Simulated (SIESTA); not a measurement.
The system is SiO2.

```xyz
9
Lattice="4.9150 0.0000 0.0000 -2.4575 4.2565 0.0000 0.0000 0.0000 5.4313" Properties=species:S:1:pos:R:3 pbc="T T T"
Si    2.3047    0.0000    1.8104
Si   -1.1523    1.9959    3.6209
Si    1.3051    2.2606    0.0000
O     2.7648    2.4969    4.7892
O     3.2374    0.6137    2.9788
O     1.3702    1.1459    1.1683
O    -1.0873    3.1105    2.4525
O     0.7800    3.6428    0.6421
O     0.3073    1.7596    4.2630
```

The cell comes from a database or a generator and needn't be the stable form of this composition.

Base run:

```yaml
Program: SIESTA 5.4.2
Functional: PBE
Potentials_or_basis: PseudoDojo 0.4 standard (PBE files)
Basis: DZP (energy shift 0.003 Ry)
Grid_cutoff: 800 Ry
Energy_shift: 0.003 Ry
k_mesh: 6 × 6 × 5
Occupations: fermi-dirac, width 0.05 eV
Spin: no spin polarisation
```

Its results: band gap on the k mesh 6.03 eV, indirect (least direct gap 6.34 eV); pressure 7.7 GPa; largest force 0.657 eV/Å.

The run is repeated on the same cell with these changes: functional from PBE to LDA; potentials or basis from PseudoDojo 0.4 standard (PBE files) to PseudoDojo 0.4 standard (LDA files). What comes out?

Band gap on the k mesh 5.88 eV, indirect (least direct gap 6.20 eV); pressure -0.9 GPa; largest force 0.246 eV/Å.

Caveats: the basis of atomic orbitals isn't converged, which shifts pressures, moduli and gaps; an odd mesh through Γ misses points on the zone boundary, where band edges often lie (some runs).

Not every run made on this cell is shown here.

Wall-clock times with 9 atoms in the input: PBE single point, 1.9 min on one thread of Arm Neoverse V2; LDA band structure, 1.9 min on one thread of Arm Neoverse V1. Launch command: `siesta < SiO2.fdf > SiO2.out 2>&1`. This isn't a like-for-like benchmark. The hosts were shared, so the times are rough.
